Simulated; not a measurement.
# Will Zn and Cd mix in ZnS?

Method: DFT PBE, scalar-relativistic, plane waves, PAW. Run with 420 eV cutoff, 8×4×4 k-mesh, Gaussian smearing of 0.02 eV, no spin polarisation.

Starting point, cell and atoms relaxed:

```
CELL_PARAMETERS angstrom
1.92203 3.32906 0.00000
0.00000 0.00000 6.30464
5.76610 -3.32906 0.00000
ATOMIC_POSITIONS crystal
Zn 0.50000 0.00027 0.83333
Zn 0.00000 0.00027 0.33333
Zn 0.50000 0.50027 0.16667
Zn 0.00000 0.50027 0.66667
S 0.50000 0.37473 0.83333
S 0.00000 0.37473 0.33333
S 0.50000 0.87473 0.16667
S 0.00000 0.87473 0.66667
```

Cd takes some of the 4 Zn sites (atoms counted from 1 above); cell and atoms relax within the symmetry of each ordered start. Mixing energies are taken at zero smearing, per mixed site, over the two end members in this structure (P6_3mc (186); 20.17 and 26.03 Å³/atom), which needn't be the usual structure of either.

The lowest cell of each fraction:

| x(Cd) | sites with Cd | ΔH (meV/site) |
| --- | --- | --- |
| 0.250 | 2 | 33.3 |
| 0.500 | 1 4 | 37.0 |
| 0.750 | 1 3 4 | 29.0 |

Question: Read these as a regular solution, ΔH = Ω x(1 − x). What Ω does each fraction give, and does one Ω describe them?

Answer:
```tsv
x(Cd)	x(1 − x)	Ω (meV)	ideal entropy (k_B/site)
0.250	0.1875	178	0.562
0.500	0.2500	148	0.693
0.750	0.1875	155	0.562
```

A least-squares fit gives Ω = 158 meV. The values spread by 30 meV, so the parabola is a rough summary: ordered cells differ in their arrangement as well as their fraction, and the curve can be lopsided.

Question: What does that say about mixing at finite temperature?

Answer: Ω > 0 means a miscibility gap at low temperature. With ideal entropy the free energy Ωx(1 − x) + k_BT[x ln x + (1 − x) ln(1 − x)] loses its double well at T_c = Ω/2k_B = 910 K. At 1000 K the spinodal, x(1 − x) = k_BT/2Ω, has no solution, so the solution is stable at all fractions. The end members differ by 8.9 % in mean lattice spacing, so strain energy is a likely large part of Ω. The estimate takes small ordered cells for a random alloy and leaves out vibrations, short-range order, melting and other structures, so it gives a scale, not a phase diagram.

2 further runs of this set didn't finish or converge.

Cost: 6 runs of about 24 core-minutes in all, on Arm Neoverse V1 (shared hosts).